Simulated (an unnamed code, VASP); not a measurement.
This is a calculation of SiNi3 for VASP 6.6.1.

INCAR

```
SYSTEM = SiNi3
PREC = Accurate
ENCUT = 520
EDIFF = 1E-6
ISMEAR = -1
SIGMA = 0.05
LREAL = .FALSE.
LASPH = .TRUE.
NELM = 150
ALGO = Normal
ISIF = 2
LWAVE = .FALSE.
LCHARG = .FALSE.
ISPIN = 2
MAGMOM = 1 1 1 0
LORBIT = 11
LMAXMIX = 4
GGA = PS
NBANDS = 29
```

KPOINTS

```
regular mesh
0
G
  8 8 8
  0 0 0
```

File POSCAR:

```
SiNi3
1.0
    3.4941292669      0.0000000000      0.0000000000
    0.0000000000      3.4941292669      0.0000000000
    0.0000000000      0.0000000000      3.4941292669
Ni Si
3 1
Direct
    0.5000000000      0.5000000000      0.0000000000
    0.5000000000      0.0000000000      0.5000000000
    0.0000000000      0.5000000000      0.5000000000
    0.0000000000      0.0000000000      0.0000000000
```

Potentials or basis: VASP PAW PBE potentials, release 64 (Ni, Si).

Run with:

```bash
$ cat potpaw_PBE.64/Ni/POTCAR potpaw_PBE.64/Si/POTCAR > POTCAR
$ mpirun -np 1 vasp_std > vasp.out
```

Question: Set up the same calculation for the unnamed code. Potentials there: unnamed-code PAW.

Answer: As run (the cutoff follows the program's own potentials):

The input input.yaml:

```yaml
crystal:
  lattice:
    - [3.4941292669, 0.0, 0.0]
    - [0.0, 3.4941292669, 0.0]
    - [0.0, 0.0, 3.4941292669]
  atoms:
    - { symbol: Ni, position: [0.5, 0.5, 0.0], spin: 1.0 }
    - { symbol: Ni, position: [0.5, 0.0, 0.5], spin: 1.0 }
    - { symbol: Ni, position: [0.0, 0.5, 0.5], spin: 1.0 }
    - { symbol: Si, position: [0.0, 0.0, 0.0] }
hamiltonian:
  xc: pbesol
  pseudopotentials: { kind: paw }
magnetization:
  spin_polarized: true
kpoints:
  mp_grid: { grid: [8, 8, 8] }
scf:
  occupations: { method: fermi_dirac, width: 0.05 }
output:
  forces: true
  stress: true
  eigenvalues: true
```

Potentials or basis: unnamed-code PAW.

Launch:

```console
$ dft run input.yaml --threads 1 --pin off --max-ram 3584MiB --backend cpu --events-out ev --progress --plain --runs-dir out
```

Both were run:

|  | VASP | unnamed code | unnamed code less VASP |
| --- | --- | --- | --- |
| gap on the k mesh at the Fermi level (eV) | none | none | - |
| pressure (GPa) | -6.2 | -6.4 | -0.20 |
| net moment per atom (μB) | 0.00 | 0.00 | 0.000 |

A gap of «none» marks a metal or a gap that the smearing closes. The two sets of potentials don't hold the same shells in valence.

Caveats: the PAW data sets were made with another functional, which shifts forces and pressure a little (VASP); the PAW data sets come from PBE, with cores solved anew for the run's functional, which leaves a small shift of forces and pressure (unnamed code); the starting moments weren't kept (unnamed code).

How long it took:

- unnamed code: 8.2 s of wall time on 1 thread of an Intel Xeon at 2.3 GHz, started by `dft run input.yaml --threads 1 --pin off --max-ram 3584MiB --backend cpu --events-out ev --progress --plain --runs-dir out`.

Each run was timed once on a shared host, so it is rough. A run may also have computed things that aren't shown. The unnamed code was a development build.
